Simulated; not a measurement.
**Resistance of the fcc Co(111) / fcc Al(111) interface**

How much resistance does one fcc Co(111) / fcc Al(111) interface add to a current across the layers? Experiment: current-perpendicular-to-plane resistances of sputtered multilayers at 4.2 K give 2AR* = 11.1 ± 0.02 fΩ m² and a spin-asymmetry γ = 0.05 (J. Bass, CPP magnetoresistance of magnetic multilayers: a critical review, arXiv:1511.07387 (2015), Table 13). Those interfaces are textured, rough and intermixed over some layers.

Method: plane-wave DFT, PBE, PAW files, collinear spin; ballistic transport by layer matching (Landauer), zero bias, in the first sound run; inputs show where later runs differ.

## (1) Starting point

The cell holds 18 atoms: 9 Co and 9 Al. Cell: a = 2.684 Å, b = 2.684 Å, c = 39.966 Å, α = 90.0°, β = 90.0°, γ = 120.0°. It derives from Co and Al. Regions: Co, 9 atoms (9 Co); Al, 9 atoms (9 Al). The structure's axis is c.

## (2) Transmission: PBE

Both metals share one in-plane lattice, the mean of the two, each at its own atomic volume. The two leads are named in the middle of each metal, so that only one of the cell's two interfaces is crossed. The mesh across the current, 52×52, is finer than the density's, because channels open and close sharply across the zone. Energies from -0.27 to 0.27 eV in steps of 0.036 eV cover the slope of the Fermi function at 300 K, so the program can form a conductance.

File input.yaml:

```yaml
crystal:
  lattice:
    - [2.6836692521, 0.0, 0.0]
    - [-1.341834626, 2.3241257477, 0.0]
    - [0.0, 0.0, 39.966239671]
  atoms:
    - { symbol: Co, position: [0.0, 0.0, 0.025021118], spin: 2.0 }
    - { symbol: Co, position: [0.3333333333, 0.6666666667, 0.0696095145], spin: 2.0 }
    - { symbol: Co, position: [0.6666666667, 0.3333333333, 0.1141979109], spin: 2.0 }
    - { symbol: Co, position: [0.0, 0.0, 0.1587863074], spin: 2.0 }
    - { symbol: Co, position: [0.3333333333, 0.6666666667, 0.2033747038], spin: 2.0 }
    - { symbol: Co, position: [0.6666666667, 0.3333333333, 0.2479631003], spin: 2.0 }
    - { symbol: Co, position: [0.0, 0.0, 0.2925514967], spin: 2.0 }
    - { symbol: Co, position: [0.3333333333, 0.6666666667, 0.3371398932], spin: 2.0 }
    - { symbol: Co, position: [0.6666666667, 0.3333333333, 0.3817282896], spin: 2.0 }
    - { symbol: Al, position: [0.0, 0.0, 0.4372838452] }
    - { symbol: Al, position: [0.3333333333, 0.6666666667, 0.5038065599] }
    - { symbol: Al, position: [0.6666666667, 0.3333333333, 0.5703292745] }
    - { symbol: Al, position: [0.0, 0.0, 0.6368519892] }
    - { symbol: Al, position: [0.3333333333, 0.6666666667, 0.7033747038] }
    - { symbol: Al, position: [0.6666666667, 0.3333333333, 0.7698974185] }
    - { symbol: Al, position: [0.0, 0.0, 0.8364201332] }
    - { symbol: Al, position: [0.3333333333, 0.6666666667, 0.9029428478] }
    - { symbol: Al, position: [0.6666666667, 0.3333333333, 0.9694655625] }
magnetization:
  spin_polarized: true
kpoints:
  mp_grid: { grid: [16, 16, 1] }
hamiltonian:
  xc: pbe
scf:
  occupations: { method: fermi_dirac, width: 0.1 }
output:
  transmission:
    leads: [[3, 4], [12, 13]]
    kmesh: [52, 52]
    e_range: [-0.27, 0.27]
    de: 0.036
  write_potential: true
  write_density: true
  volumetric_format: npy
  elf: true
```

Command:

```bash
> dft run input.yaml --threads 4 --pin off --max-ram 15360MiB --backend cpu --events-out ev --progress --plain --runs-dir out
```

Numbers of over 12 decimals in the logs are rounded to 6 here.

Output:

```text
Engine: dft, aarch64-unknown-linux-gnu
Pseudopotentials: kind: paw
Pseudopotential: Co, paw, valence charge 17, recommended cutoff 420 eV (normal), Co.paw
Pseudopotential: Al, paw, valence charge 3, recommended cutoff 420 eV (normal), Al.paw
Functional definition: PBE
  parameter kappa = 0.804
  parameter beta = 0.066725
  exchange = pbe_x(kappa = kappa, mu = beta*pi^2/3)
  correlation = pbe_c(beta = beta)
Crystal: 18 atoms, lattice volume = 249.277 Å³
Basis set: ecut = 420 eV, 4939 PW (Γ)
Bands: 119, of which v1, the nominal top of the filled ones, is band 90 counted from 1 (89 counted from 0)
Symmetry: 12 space group operations
Space group: P-3m1 (ITA 164), of the structure as read, at distance tolerance 6.3e-5 Å
Magnetic group: BNS 164.85 (UNI 1315), of the structure as read, at distance tolerance 6.3e-5 Å
k-points: 30 of 256
Non-local potential: Co, projectors of the file, l = 0: 3, l = 1: 2, l = 2: 3, l = 3: 1
Non-local potential: Al, projectors of the file, l = 0: 2, l = 1: 2, l = 2: 1
PAW form: soft (Blöchl's): semilocal exchange-correlation on the pseudo side does not see the compensation charge
PAW one-centre angular grid: Co, 590 points (default); XC on 64 Gauss nodes
PAW one-centre angular grid: Al, 110 points (default); XC on 64 Gauss nodes
Initial density: superposition of atomic densities (chi_scale 0.1, normalization cell)
Starting moments: Σ|m| = 18 μB on 9 of 18 sites
Initial wavefunctions: pseudopotential atomic-orbital guess
Functional: x = pbe(κ = 0.804, μ = 0.219515), c = pbe(β = 0.066725)
SCF iter   1: F=—  HF=-50970.415496 eV  |F-HF|=—  |Δ(HF+E_count)|=         —  Δρ=7.99e-2 (↑2.31e-2 ↓7.99e-2)  dr2=4.74e2  dr2_m=2.42e0  M=18.241 μB ∫|m|=18.722 μB  β_m=0.30  ethr=3.10e-3  ⟨swp⟩=7.1  Hψ=28347  notcnv=0  defer=139
Mixer restart at iter 1: flushing history
preconditioner: auto → Kerker (q_TF=auto, 2.584 Å⁻¹)  [metal: Δε(μ)=0.004 eV  Ē_g=6.071 eV  σ=0.100 eV  W_gap=0.01  n_scr=32 (ndim 8)  ℏωp=24.4 eV  f_vac=0.000  D(μ)=12.83/eV (n_scr^D=152)]
spin=Collinear: Kerker preconditioning applied to the charge; magnetization (m = ρ↑ − ρ↓) channel mixes plain (no charge-response kernel on spin).
SCF iter   2: F=—  HF=-50963.876630 eV  |F-HF|=—  |Δ(HF+E_count)|=    6.54e0  Δρ=2.17e-2 (↑2.03e-2 ↓2.17e-2)  dr2=7.08e1  dr2_m=7.03e-1  M=17.229 μB ∫|m|=17.895 μB  β_m=0.34  ethr=3.10e-3  ⟨swp⟩=2.2  Hψ=12357  notcnv=0  defer=317
SCF iter   3: F=—  HF=-50966.764192 eV  |F-HF|=—  |Δ(HF+E_count)|=    2.89e0  Δρ=1.33e-2 (↑1.06e-2 ↓1.33e-2)  dr2=3.38e0  dr2_m=1.03e-1  M=16.101 μB ∫|m|=17.018 μB  β_m=0.45  ethr=3.10e-3  ⟨swp⟩=2.0  Hψ=8870  notcnv=0  defer=350
SCF iter   4: F=—  HF=-50969.476375 eV  |F-HF|=—  |Δ(HF+E_count)|=    2.71e0  Δρ=1.96e-2 (↑5.78e-3 ↓1.96e-2)  dr2=2.57e1  dr2_m=2.00e-1  M=15.125 μB ∫|m|=16.267 μB  β_m=0.60  ethr=1.88e-3  ⟨swp⟩=2.0  Hψ=8004  notcnv=0  defer=376  recentre
SCF iter   5: F=—  HF=-50970.358772 eV  |F-HF|=—  |Δ(HF+E_count)|=   8.82e-1  Δρ=8.41e-3 (↑4.39e-3 ↓8.41e-3)  dr2=1.17e1  dr2_m=1.93e-2  M=15.019 μB ∫|m|=16.217 μB  β_m=0.80  ethr=1.88e-3  ⟨swp⟩=2.0  Hψ=8643  notcnv=0  defer=394
SCF iter   6: F=—  HF=-50970.679255 eV  |F-HF|=—  |Δ(HF+E_count)|=   3.20e-1  Δρ=1.66e-2 (↑9.80e-3 ↓1.66e-2)  dr2=1.36e1  dr2_m=4.75e-2  M=14.862 μB ∫|m|=16.178 μB  β_m=0.53  ethr=1.88e-3  ⟨swp⟩=2.0  Hψ=8754  notcnv=0  defer=429
SCF iter   7: F=—  HF=-50970.617557 eV  |F-HF|=—  |Δ(HF+E_count)|=   6.17e-2  Δρ=6.14e-3 (↑2.20e-3 ↓6.14e-3)  dr2=1.95e0  dr2_m=1.13e-2  M=15.081 μB ∫|m|=16.406 μB  β_m=0.53  ethr=1.88e-3  ⟨swp⟩=2.0  Hψ=8781  notcnv=0  defer=437
SCF iter   8: F=—  HF=-50970.627106 eV  |F-HF|=—  |Δ(HF+E_count)|=   9.55e-3  Δρ=8.35e-4 (↑8.35e-4 ↓8.00e-4)  dr2=7.27e-3  dr2_m=1.17e-3  M=15.156 μB ∫|m|=16.500 μB  β_m=0.76  ethr=1.08e-3  ⟨swp⟩=1.7  Hψ=7651  notcnv=0  defer=448
SCF iter   9: F=—  HF=-50970.628339 eV  |F-HF|=—  |Δ(HF+E_count)|=   1.23e-3  Δρ=6.39e-4 (↑4.35e-4 ↓6.39e-4)  dr2=2.22e-3  dr2_m=1.04e-4  M=15.169 μB ∫|m|=16.518 μB  β_m=0.66  ethr=4.04e-6  ⟨swp⟩=2.2  Hψ=10760  notcnv=0  defer=424
[...]
SCF iter  12: F=—  HF=-50970.628205 eV  |F-HF|=—  |Δ(HF+E_count)|=   7.01e-5  Δρ=1.73e-4 (↑1.45e-4 ↓1.73e-4)  dr2=6.59e-4  dr2_m=1.54e-6  M=15.173 μB ∫|m|=16.520 μB  β_m=0.71  ethr=9.47e-7  ⟨swp⟩=1.8  Hψ=8211  notcnv=0  defer=423
SCF iter  13: F=—  HF=-50970.628179 eV  |F-HF|=—  |Δ(HF+E_count)|=   2.62e-5  Δρ=7.17e-5 (↑3.38e-5 ↓7.17e-5)  dr2=9.55e-5  dr2_m=2.78e-6  M=15.177 μB ∫|m|=16.524 μB  β_m=0.62  ethr=3.66e-7  ⟨swp⟩=1.0  Hψ=7185  notcnv=0  defer=425
SCF iter  14: F=—  HF=-50970.628181 eV  |F-HF|=—  |Δ(HF+E_count)|=   2.31e-6  Δρ=1.05e-4 (↑4.28e-5 ↓1.05e-4)  dr2=3.97e-4  dr2_m=2.83e-6  M=15.178 μB ∫|m|=16.525 μB  β_m=0.40  ethr=5.30e-8  ⟨swp⟩=1.1  Hψ=7143  notcnv=0  defer=425  recentre
SCF iter  15: F=—  HF=-50970.628179 eV  |F-HF|=—  |Δ(HF+E_count)|=   1.91e-6  Δρ=2.77e-5 (↑1.69e-5 ↓2.77e-5)  dr2=5.57e-5  dr2_m=3.20e-7  M=15.177 μB ∫|m|=16.524 μB  β_m=0.34  ethr=5.30e-8  ⟨swp⟩=1.1  Hψ=7146  notcnv=0  defer=425
SCF iter  16: F=—  HF=-50970.628179 eV  |F-HF|=—  |Δ(HF+E_count)|=   9.50e-9  Δρ=1.32e-5 (↑8.15e-6 ↓1.32e-5)  dr2=2.02e-6  dr2_m=4.14e-8  M=15.176 μB ∫|m|=16.524 μB  β_m=0.33  ethr=3.10e-8  ⟨swp⟩=1.0  Hψ=7140  notcnv=0  defer=425
SCF iter  17: F=—  HF=-50970.628179 eV  |F-HF|=—  |Δ(HF+E_count)|=   7.28e-8  Δρ=3.08e-6 (↑1.99e-6 ↓3.08e-6)  dr2=2.74e-7  dr2_m=5.80e-9  M=15.176 μB ∫|m|=16.524 μB  β_m=0.54  ethr=1.12e-9  ⟨swp⟩=1.1  Hψ=7143  notcnv=0  defer=425
SCF iter  18: F=—  HF=-50970.628179 eV  |F-HF|=—  |Δ(HF+E_count)|=   1.23e-8  Δρ=4.28e-6 (↑1.78e-6 ↓4.28e-6)  dr2=2.08e-7  dr2_m=5.70e-9  M=15.176 μB ∫|m|=16.524 μB  β_m=0.48  ethr=1.52e-10  ⟨swp⟩=1.1  Hψ=7162  notcnv=0  defer=425
SCF iter  19: F=—  HF=-50970.628179 eV  |F-HF|=—  |Δ(HF+E_count)|=   3.24e-9  Δρ=2.35e-6 (↑8.57e-7 ↓2.35e-6)  dr2=6.99e-8  dr2_m=2.33e-9  M=15.176 μB ∫|m|=16.524 μB  β_m=0.49  ethr=1.16e-10  ⟨swp⟩=1.3  Hψ=7217  notcnv=0  defer=425
SCF iter  20: F=—  HF=-50970.628179 eV  |F-HF|=—  |Δ(HF+E_count)|=   4.79e-9  Δρ=4.35e-6 (↑8.79e-7 ↓4.35e-6)  dr2=2.14e-7  dr2_m=7.95e-9  M=15.176 μB ∫|m|=16.524 μB  β_m=0.50  ethr=3.88e-11  ⟨swp⟩=1.6  Hψ=7297  notcnv=0  defer=425
SCF iter  21: F=-50970.628179 eV  HF=-50970.628179 eV  |F-HF|=4.98e-8  |Δ(HF+E_count)|=   1.60e-9  Δρ=2.76e-6 (↑8.16e-7 ↓2.76e-6)  dr2=5.14e-8  dr2_m=2.46e-9  M=15.176 μB ∫|m|=16.524 μB  ethr=3.88e-11  ⟨swp⟩=8.9  Hψ=24231  notcnv=0
SCF 1 converged in 21 iterations: F = -50970.628179 eV  dr2 = 5.14e-8
  greatest PAW one-centre occupation: 1.001 electrons in one spin orbital (limit 2), on the Co atom at site 6 (counted from 0), in its partial waves of l = 1
transmission: 1615 of 16128 steps passed
transmission: 3231 of 16128 steps passed
[...]
transmission: 16128 of 16128 steps passed
SCF converged after 21 iterations
Magnetization: 15.1762 μB (97.5881 up, 82.4119 down)
Absolute magnetization: 16.5279 μB (∫|ρ↑−ρ↓|, with the PAW one-centre terms)
Spin contamination: 0.4745 ħ² per cell (⟨S²⟩ above its minimum at these occupations)
Per-site moments (μB) at R_I (Å): [(1.585538, 0.974088), (1.809098, 0.974088), (1.778690, 0.974088), (1.785257, 0.974088), (1.784494, 0.974088), (1.785257, 0.974088), (1.778690, 0.974088), (1.809098, 0.974088), (1.585538, 0.974088), (-0.011009, 1.107014), (0.00349198, 1.107014), (0.000620092, 1.107014), (-5.111403864136551e-5, 1.107014), (0.00101161, 1.107014), (-5.111403863998375e-5, 1.107014), (0.000620092, 1.107014), (0.00349198, 1.107014), (-0.011009, 1.107014)]
Free energy (F): -50970.628179 eV
Harris-Foulkes:  -50970.628179 eV  (|F-HF|=4.98e-8)
Internal energy: -50970.102385 eV  (E = F + TS)
E sigma→0 (E₀):  -50970.365282 eV
Entropy (-TS):   -0.525795 eV (-29.211 meV/atom)
Fermi energy:    12.037417 eV
--- Per-component energies (eV) ---
  E_band       = -3036.041621
  E_kinetic    = 4287.773669
  E_local      = -659813.754162  (includes V_loc(G=0)·N_el)
  E_nonlocal   = 4191.202216
  E_hartree    = 327422.274489
  E_xc         = -1786.875109
  E_vxc        = -2104.754788  (∫ρ·V_xc dr)
  E_paw        = -17849.540924  (= ΣΔE_a)
  E_vpaw       = -4441.181507  (= ΣTr[D̂ρ^β])
  E_aug_tail   = 0.000714  (compensation charges beyond the density's cutoff)
  E_ewald      = 292578.816722
  E_smearing   = -0.525795  (= −TS)
  E_closure    = 0.000000  (closes the sum)
  Σ components = -50970.628179   (vs F -50970.628179, Δ=0.00e0)
--- Band table (eV; the first three rows and the last of 60) ---
  k-point 0 ↑: bands = [... 86 lower, 10.2531, 10.3010, 10.3010, 10.3858, 10.3858, 10.4900, 10.6004, 10.6004, ... 25 higher]
  k-point 1 ↑: bands = [... 86 lower, 10.2452, 10.2828, 10.3492, 10.3744, 10.3945, 10.4663, 10.6106, 10.8314, ... 25 higher]
  k-point 2 ↑: bands = [... 86 lower, 10.3212, 10.3589, 10.3796, 10.3974, 10.4476, 10.4516, 10.6377, 10.6692, ... 25 higher]
  k-point 29 ↓: bands = [... 86 lower, 12.3597, 12.3773, 12.3974, 12.4094, 12.6570, 12.7373, 12.7725, 12.7912, ... 25 higher]
--- Transmission ---
  basis      : 55 plane waves across, 32 finite elements along
  points     : 252, standing for a mesh of 52 x 52
  filling    : by the input's occupations and mesh, since the crystals that have channels conduct as metals do. If one of these is a semiconductor, that mesh has misplaced its level
  energies   : 16 from -0.270000 to 0.270000 eV about the Fermi level, 0.036000 eV apart; the leads are filled to 0.000000 eV, and channels, transmission and decay are at 0.018000 eV
  crystal 0  : Co1, at the sites [3, 4], period 1.7820 Å, over 16.04 Å; its Hamiltonian steps by up to 1.8 meV
    offset         : up to 0.0000 Å between an atom of the period and one for which it stands
    filled         : 9.3 meV under the level at which it is neutral
    channels       : 8.091716e-1 up, 2.247781e0 down
    conductance    : 1.8796e15 S/m² at 300 K; may be off by some 0.0 % by where its bands' edges are placed, 0.6 % from the k-mesh, 0.2 % from the distance to neutral
    slowest decay  : 0.0406 /Å at (0.4231, 0.1154)
  crystal 1  : Al1, at the sites [12, 13], period 2.6587 Å, over 23.93 Å; its Hamiltonian steps by up to 4.5 meV
    offset         : up to 0.0000 Å between an atom of the period and one for which it stands
    filled         : 6.8 meV over the level at which it is neutral
    channels       : 1.143121e0 up, 1.143121e0 down
    conductance    : 1.4285e15 S/m² at 300 K; may be off by some 0.0 % by where its bands' edges are placed, 1.5 % from the k-mesh, 0.0 % from the distance to neutral
    slowest decay  : 0.0700 /Å at (0.3269, 0.2885)
  junction   : crystal 0 to crystal 1, 8.32 to 26.08 Å
    transmission   : 7.575015e-1 up, 4.288117e-1 down
    conductance    : 7.3092e14 S/m² at 300 K (7.3298e14 on every other point, 7.2988e14 on every other energy)
    error estimate : 0.1 % from the energy spacing and 0.2 % from band edges of the leads and from resonances (wavevectors taken as independent; lower de), 0.7 % from the k-mesh, 0.9 % from the steps of its leads' Hamiltonians or their offsets (lay more layers), 0.3 % from the distance to neutral
    resistance     : 3.7860e-4 Ω µm² beyond half of each lead's own
```

It took 5.2 min on 4 threads of Arm Neoverse V1, shared host; peak memory 1.7 GiB.

The column dr2 measures how far the density is from self-consistency, as an energy; F and HF (Harris–Foulkes) agree once it is small.

This step gave:

- free energy: -50970.6282 eV
- energy at zero smearing: -50970.3653 eV
- Fermi energy: 12.04 eV
- magnetization: 15.18 μB
- absolute magnetization: 16.53 μB
- cell area: 6.237 Å²
- step of the lead's potential: 1.8 meV
- ballistic conductance of the lead: 1.88e15 S/m²
- estimated errors of the lead's conductance: 0, 0.6, 0.2 % (band edges, k-mesh, distance from neutral)
- lead conductance per cell: 1.513 G₀
- step of the upper lead's potential: 4.5 meV
- ballistic conductance of the upper lead: 1.43e15 S/m²
- conductance of the junction: 7.31e14 S/m²
- junction conductance per cell: 0.5884 G₀
- estimated errors of the junction's conductance: 0.1, 0.2, 0.7, 0.9, 0.3 % (energy step, band edges, k-mesh, leads' steps, distance from neutral)
- area resistance that the stack adds (contact term taken off, spin by spin): 0.3786 fΩ m²

Per spin. Transmission, zone mean against energy, zero at the Fermi level:

| energy (eV) | T up | T down |
| --- | --- | --- |
| -0.270 | 0.703 | 0.361 |
| -0.234 | 0.711 | 0.368 |
| -0.198 | 0.718 | 0.370 |
| -0.162 | 0.726 | 0.374 |
| -0.126 | 0.735 | 0.387 |
| -0.090 | 0.741 | 0.393 |
| -0.054 | 0.746 | 0.407 |
| -0.018 | 0.753 | 0.419 |
| 0.018 | 0.758 | 0.429 |
| 0.054 | 0.763 | 0.436 |
| 0.090 | 0.767 | 0.448 |
| 0.126 | 0.772 | 0.460 |
| 0.162 | 0.782 | 0.448 |
| 0.198 | 0.788 | 0.450 |
| 0.234 | 0.790 | 0.453 |
| 0.270 | 0.791 | 0.466 |

Per spin. Table of open channels, zone mean by energy, zero at the Fermi level:

| energy (eV) | lead up | upper lead up | lead down | upper lead down |
| --- | --- | --- | --- | --- |
| -0.270 | 0.771 | 1.15 | 1.87 | 1.15 |
| -0.234 | 0.771 | 1.15 | 1.97 | 1.15 |
| -0.198 | 0.776 | 1.15 | 1.99 | 1.15 |
| -0.162 | 0.785 | 1.14 | 2.05 | 1.15 |
| -0.126 | 0.794 | 1.15 | 2.13 | 1.15 |
| -0.090 | 0.803 | 1.16 | 2.17 | 1.16 |
| -0.054 | 0.805 | 1.15 | 2.25 | 1.15 |
| -0.018 | 0.809 | 1.16 | 2.25 | 1.16 |
| 0.018 | 0.809 | 1.14 | 2.25 | 1.14 |
| 0.054 | 0.818 | 1.15 | 2.21 | 1.15 |
| 0.090 | 0.818 | 1.15 | 2.06 | 1.15 |
| 0.126 | 0.825 | 1.16 | 1.89 | 1.16 |
| 0.162 | 0.838 | 1.16 | 1.89 | 1.16 |
| 0.198 | 0.847 | 1.16 | 1.91 | 1.16 |
| 0.234 | 0.847 | 1.16 | 1.93 | 1.16 |
| 0.270 | 0.847 | 1.16 | 1.94 | 1.16 |

Transmission over k1 and k2. At -0.0180 eV from the Fermi level (the log's summary may quote the solved energy on the other side of it), spin up.

Ten even steps from '0' (0.000) to '9' (0.999), each cell a mean:
```
899999899999999876410000000246
989999999999999998400000000004
999999999999999999930000000001
999999999999999999995000000000
599999999999999999999400000000
599999999999999999999971000000
699999999999999999999998400000
999999999999999999999999982000
999999999999888899999999999635
999999999999888889999999999986
899999999999888888999999999998
789999999999988888899999999999
868999999999998888899999999999
711599999999999999999999999999
500017999999999999999999999999
100000289999999999999999999999
100000016999999999999999999999
300000000599999999999999999999
500000000049999999999999999999
700000000004899999999999999998
830000000000589999999999999989
777633110245777899998665799998
```
Columns: k1 (b1) from -0.5 to 0.481; rows upwards: k2 (b2) from -0.5 to 0.481.

Open channels over k1 and k2. At -0.0180 eV from the Fermi level (the log's summary may quote the solved energy on the other side of it), spin up.

Ten even steps from '_' (0.00) to '@' (1.00), each cell a mean:
```
@@@@@@@@@@@@@@@@@@@@@@@@@@@@@@@@@@@@**::____________..==##@@
@@@@@@@@@@@@@@@@@@@@@@@@@@@@@@@@@@@@**____________________**
@@@@@@@@@@@@@@@@@@@@@@@@@@@@@@@@@@@@@@++__________________--
@@@@@@@@@@@@@@@@@@@@@@@@@@@@@@@@@@@@@@@@++__________________
@@@@@@@@@@@@@@@@@@@@@@@@@@@@@@@@@@@@@@@@@@%%..______________
@@@@@@@@@@@@@@@@@@@@@@@@@@@@@@@@@@@@@@@@@@@@@@--____________
@@@@@@@@@@@@@@@@@@@@@@@@@@@@@@@@@@@@@@@@@@@@@@@@**__________
@@@@@@@@@@@@@@@@@@@@@@@@@@@@@@@@@@@@@@@@@@@@@@@@@@%%--____::
@@@@@@@@@@@@@@@@@@@@@@@@@@@@@@@@@@@@@@@@@@@@@@@@@@@@@@%%++%%
@@@@@@@@@@@@@@@@@@@@@@@@@@@@@@@@@@@@@@@@@@@@@@@@@@@@@@@@@@@@
@@@@@@@@@@@@@@@@@@@@@@@@@@@@@@@@@@@@@@@@@@@@@@@@@@@@@@@@@@@@
@@@@@@@@@@@@@@@@@@@@@@@@@@@@@@@@@@@@@@@@@@@@@@@@@@@@@@@@@@@@
@@@@@@@@@@@@@@@@@@@@@@@@@@@@@@@@@@@@@@@@@@@@@@@@@@@@@@@@@@@@
@@::..##@@@@@@@@@@@@@@@@@@@@@@@@@@@@@@@@@@@@@@@@@@@@@@@@@@@@
++______..##@@@@@@@@@@@@@@@@@@@@@@@@@@@@@@@@@@@@@@@@@@@@@@@@
++__________++@@@@@@@@@@@@@@@@@@@@@@@@@@@@@@@@@@@@@@@@@@@@@@
++____________::@@@@@@@@@@@@@@@@@@@@@@@@@@@@@@@@@@@@@@@@@@@@
++______________..##@@@@@@@@@@@@@@@@@@@@@@@@@@@@@@@@@@@@@@@@
++__________________==@@@@@@@@@@@@@@@@@@@@@@@@@@@@@@@@@@@@@@
@@..__________________**@@@@@@@@@@@@@@@@@@@@@@@@@@@@@@@@@@@@
@@**____________________%%@@@@@@@@@@@@@@@@@@@@@@@@@@@@@@@@@@
@@@@%%%%==============%%@@@@@@@@@@@@@@@@@@@@@@@@@@@@@@@@@@@@
```
Columns: k1 (b1) from -0.5 to 0.481; rows upwards: k2 (b2) from -0.5 to 0.481.

(Continued in part 2 of 3.)

[Logs are printed without paths, hosts, clocks, repeated set-up lines and the standing remarks that a program may print on its own settings, such as how far it seeks lower states.]

[Hosts, paths, dates, database ids (printed as entryN), source tags and the programs' standing remarks are cut or masked in the printed files.]
